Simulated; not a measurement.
# Fe₂O₃: checking an input

Fe₂O₃ is taken in the coordinates of a database entry, unrelaxed (space group R-3c), 10 atoms in the cell. Forces or pressure are large there, so the entry is far from the computed equilibrium and may be faulty or of a sample under other conditions. Source: COD entry 1546383; the sample's temperature and pressure aren't taken into account, and it need not be the stable phase.

Computed with an electronic-structure code, DFT, PBE+U, PAW, plane waves, scalar-relativistic.

```yaml
crystal:
  lattice:
    - [2.51500048, 1.4520362, 4.58333]
    - [-2.51500048, 1.4520362, 4.58333]
    - [0.0, -2.90407241, 4.58333]
  atoms:
    - { symbol: O, position: [0.75, 0.106, 0.394] }
    - { symbol: O, position: [0.394, 0.75, 0.106] }
    - { symbol: O, position: [0.106, 0.394, 0.75] }
    - { symbol: O, position: [0.25, 0.894, 0.606] }
    - { symbol: O, position: [0.606, 0.25, 0.894] }
    - { symbol: O, position: [0.894, 0.606, 0.25] }
    - { symbol: Fe, position: [0.8527, 0.8527, 0.8527], spin: 4.0 }
    - { symbol: Fe, position: [0.6473, 0.6473, 0.6473], spin: 4.0 }
    - { symbol: Fe, position: [0.1473, 0.1473, 0.1473], spin: 4.0 }
    - { symbol: Fe, position: [0.3527, 0.3527, 0.3527], spin: 4.0 }
magnetization:
  spin_polarized: true
hamiltonian:
  xc: pbe
  pseudopotentials: { kind: paw }
  hubbard: { sites: [{ species: Fe, l: d, u_eff: 3.6 }] }
basis:
  ecutwfc: 420
kpoints:
  mp_grid: { grid: [4, 4, 4] }
scf:
  occupations: { method: fermi_dirac, width: 0.05 }
  lower_state_search: "off"
  n_extra_bands: 2
  max_iter: 60
output:
  forces: true
  stress: true
```

A semilocal functional without U tends to delocalise d and f electrons, and can give a metal where the real compound is an insulator. Gaps of semilocal functionals run low against measured ones. Only one magnetic start was run, with no search, so the state need not be the lowest.

Command:
```sh
dft run input.yaml --threads 2 --pin off --max-ram 5120MiB --backend cpu --events-out ev --progress --plain --runs-dir out
```

Machine: 2 threads of Intel(R) Xeon(R) Platinum 8375C CPU @ 2.90GHz (Ice Lake), on a shared host.

Does the program run this input?

No, it refuses it: inconsistent input (scf.n_extra_bands): n_bands = 52 cannot host the net starting moment |Σ_I m_I| = 16.0000 μB: with N_el = 100 the majority spin channel must hold (N_el + |M|)/2 = 58.0000 electrons at no more than one per band — at least 58 bands (52 bands cap the reachable moment at 2·n_bands − N_el = 4.0000 μB) [...]

What has to change?

The setting at fault is “2 bands beyond the filled ones”: with Fermi–Dirac smearing of 0.05 eV and the automatic number of bands the same cell converges in 12 iterations, ferromagnetic, site moments O1 0.42, O2 0.42, O3 0.42, O4 0.42, O5 0.42, O6 0.42, Fe7 3.75, Fe8 3.75, Fe9 3.75, Fe10 3.75 μB, total 19.99 μB per cell, a gap of 0.32 eV on the k-mesh. Changes that cure it: 12 bands beyond the filled ones (12 iterations).
